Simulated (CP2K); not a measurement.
Write the native input for CP2K 2026.2 that does the following.

```yaml
Task: single point
Functional: RPBE
Potentials_or_basis: POTENTIAL_UZH Hg GTH-PBE-q12, In GTH-PBE-q13; TZVP-MOLOPT-PBE-GTH basis
Density_cutoff: 6123 eV
k_mesh: 9 × 9 × 9
Occupations: gaussian, width 0.02 eV
Spin: no spin polarisation
SCF_solver: diagonalisation with k points
Quickstep_method: GPW
EPS_DEFAULT: 1.0E-10
EPS_SCF: 1.0E-6
MAX_SCF: 100
SCF_GUESS: ATOMIC
k_points_reduced_by_the_point_group: yes
Mesh_centred_on_Gamma: yes
CHOLESKY: OFF
EPS_EIGVAL: 1.0E-7
MIXING_METHOD: BROYDEN_MIXING
MIXING_ALPHA: 0.4
NBUFFER: 8
NGRIDS: 5
Basis_sets: Hg TZVP-MOLOPT-PBE-GTH-q12, In TZVP-MOLOPT-PBE-GTH-q13
Potentials: Hg GTH-PBE-q12 of POTENTIAL_UZH, In GTH-PBE-q13 of POTENTIAL_UZH
ADDED_MOS: "[10]"
REL_CUTOFF_Ry: 60 Ry
MIXING_BETA_1/bohr: 1.5 1/bohr
CUTOFF_of_the_grids: 450 Ry
```

Crystal: InHg.

```
CELL_PARAMETERS angstrom
4.82568 0.00000 0.00000
3.48882 3.33396 0.00000
3.48882 1.39895 3.02625
ATOMIC_POSITIONS crystal
Hg 0.00000 0.00000 0.00000
In 0.50000 0.50000 0.50000
```

One way to write it, as run:

inhg_scf.inp

```
&GLOBAL
  PROJECT inhg_scf
  RUN_TYPE ENERGY_FORCE
  PRINT_LEVEL LOW
&END GLOBAL
&FORCE_EVAL
  METHOD QS
  STRESS_TENSOR ANALYTICAL
  &DFT
    BASIS_SET_FILE_NAME BASIS_MOLOPT_UZH
    POTENTIAL_FILE_NAME POTENTIAL_UZH
    &MGRID
      CUTOFF 450
      REL_CUTOFF 60
      NGRIDS 5
    &END MGRID
    &QS
      METHOD GPW
      EPS_DEFAULT 1.0E-10
    &END QS
    &KPOINTS
      SCHEME MONKHORST-PACK 9 9 9
      GAMMA_CENTERED T
      SYMMETRY T
      SYMMETRY_BACKEND SPGLIB
    &END KPOINTS
    &SCF
      SCF_GUESS ATOMIC
      EPS_SCF 1.0E-6
      MAX_SCF 100
      ADDED_MOS 10
      CHOLESKY OFF
      EPS_EIGVAL 1.0E-7
      &DIAGONALIZATION ON
        ALGORITHM STANDARD
      &END DIAGONALIZATION
      &MIXING ON
        METHOD BROYDEN_MIXING
        ALPHA 0.4
        BETA 1.5
        NBUFFER 8
      &END MIXING
      &SMEAR ON
        METHOD GAUSSIAN
        SIGMA [eV] 0.02
      &END SMEAR
    &END SCF
    &XC
      &XC_FUNCTIONAL
        &GGA_X_RPBE
        &END GGA_X_RPBE
        &GGA_C_PBE
        &END GGA_C_PBE
      &END XC_FUNCTIONAL
    &END XC
    &PRINT
      &KPOINTS ON
      &END KPOINTS
      &MULLIKEN ON
      &END MULLIKEN
      &MO ON
        ENERGIES T
        OCCUPATION_NUMBERS T
        &EACH
          QS_SCF 0
        &END EACH
        ADD_LAST NUMERIC
      &END MO
      &LOWDIN ON
      &END LOWDIN
      &HIRSHFELD ON
        SHAPE_FUNCTION DENSITY
      &END HIRSHFELD
    &END PRINT
  &END DFT
  &SUBSYS
    &CELL
      A 4.8256787202 0.0000000000 0.0000000000
      B 3.4888238706 3.3339590746 0.0000000000
      C 3.4888238706 1.3989527186 3.0262541866
      PERIODIC XYZ
    &END CELL
    &COORD
      SCALED
      Hg  0.0000000000 0.0000000000 0.0000000000
      In  0.5000000000 0.5000000000 0.5000000000
    &END COORD
    &KIND Hg
      BASIS_SET TZVP-MOLOPT-PBE-GTH-q12
      POTENTIAL GTH-PBE-q12
    &END KIND
    &KIND In
      BASIS_SET TZVP-MOLOPT-PBE-GTH-q13
      POTENTIAL GTH-PBE-q13
    &END KIND
    &PRINT
      &ATOMIC_COORDINATES ON
      &END ATOMIC_COORDINATES
      &CELL ON
      &END CELL
    &END PRINT
  &END SUBSYS
  &PRINT
    &FORCES ON
    &END FORCES
    &STRESS_TENSOR ON
    &END STRESS_TENSOR
  &END PRINT
&END FORCE_EVAL
```

Potentials or basis: POTENTIAL_UZH Hg GTH-PBE-q12, In GTH-PBE-q13; TZVP-MOLOPT-PBE-GTH basis.

Command:

```console
$ OMP_NUM_THREADS=1 cp2k.psmp -i inhg_scf.inp -o inhg_scf.out
```

It gave:

| Property | Result |
| --- | --- |
| Pressure | 6.9 GPa |
| Band gap on the k mesh | none (metal or under the smearing width) |
| Mulliken charges | Hg +0.69; In -0.69 e |
| Hirshfeld charges | Hg +0.03; In -0.03 e |

Caveat: Mulliken charges move with the basis; the potentials were made for another functional, which shifts forces and pressure; the basis of atomic orbitals isn't converged, which shifts pressures, moduli and gaps.

Wall time 2.1 min on 1 thread of Arm Neoverse V2, on a shared host, peak memory 0.47 GiB.
